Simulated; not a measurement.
The calculation used an electronic-structure code, DFT PBE, scalar-relativistic, plane waves, PAW. Settings: cutoff 420 eV, Γ-centred meshes spaced at most about 0.3 Å⁻¹, and about 0.25 Å⁻¹ or finer for metals (2π included), Gaussian smearing. Spin is collinear in cells that carry moments; the others ran without spin or lost their moments.

These are static total energies at zero pressure.

Problem. Order these relaxed structures of Mn₃B₄ by energy, lowest first, with the energy over the lowest of them.
1.
(parallel moments up to 0.4 μB)
```
Mn B
1.0
    -3.03187    3.03187    3.03187
     3.03187   -3.03187    3.03187
     3.03187    3.03187   -3.03187
Mn B
6 8
Direct
  0.75000 0.87500 0.12500
  0.87500 0.12500 0.75000
  0.12500 0.75000 0.87500
  0.25000 0.62500 0.37500
  0.62500 0.37500 0.25000
  0.37500 0.25000 0.62500
  0.50000 0.00000 0.82874
  0.00000 0.82874 0.50000
  0.17126 0.17126 0.17126
  0.82874 0.50000 0.00000
  0.50000 0.00000 0.32874
  0.67126 0.67126 0.67126
  0.00000 0.32874 0.50000
  0.32874 0.50000 0.00000
```

2.
(no moments)
```
Mn B
1.0
     2.96708    0.00000    0.00000
    -1.48354    2.56957    0.00000
     0.00000    0.00000   14.89382
Mn B
6 8
Cartesian
  0.0000 1.7130 3.7235
  0.0000 1.7130 1.0661
  0.0000 1.7130 6.3808
  1.4835 0.8565 8.5131
  1.4835 0.8565 11.1704
  1.4835 0.8565 13.8277
  0.0000 0.0000 5.1640
  1.4835 0.8565 5.1918
  0.0000 0.0000 2.2829
  1.4835 0.8565 2.2551
  0.0000 0.0000 9.7298
  0.0000 1.7130 9.7021
  0.0000 0.0000 12.6109
  0.0000 1.7130 12.6387
```

3.
(parallel moments up to 1.7 μB)
```
Mn B
1.0
    -1.47715    1.48450    6.38137
     1.47715   -1.48450    6.38137
     1.47715    1.48450   -6.38137
Mn B
3 4
Cartesian
  0.0000 0.0000 4.0028
  0.0000 0.0000 8.7599
  0.0000 1.4845 0.0000
  1.4771 0.0000 0.8571
  0.0000 1.4845 5.5243
  0.0000 0.0000 1.8191
  0.0000 0.0000 10.9436
```

Solution. 3 (0 meV/atom), 2 (184 meV/atom), 1 (449 meV/atom). Forms: cell 3 Immm; cell 2 P6_3/mmc; cell 1 I-43d. Counting B atoms around Mn (those within 1.25 times the shortest such distance or 1.15 times the sum of covalent radii; a slash parts the counts of unlike sites): cell 3 has Mn 7/12; cell 2 has Mn 6/12; cell 1 has Mn 8. Cell 3 holds B–B chains (shortest 1.71 Å); cell 2 holds B–B nets (shortest 1.71 Å) (bonds between like non-metal atoms; other contacts aren't counted). Origin: cell 1 and cell 2, invented; cell 3, reached from a cell as deposited in COD.

Another magnetic order may lie lower. Cells relaxed within their symmetry can be saddle points. Some structure types and database cells were kept out of the candidates from the start, so a known form may be missing.
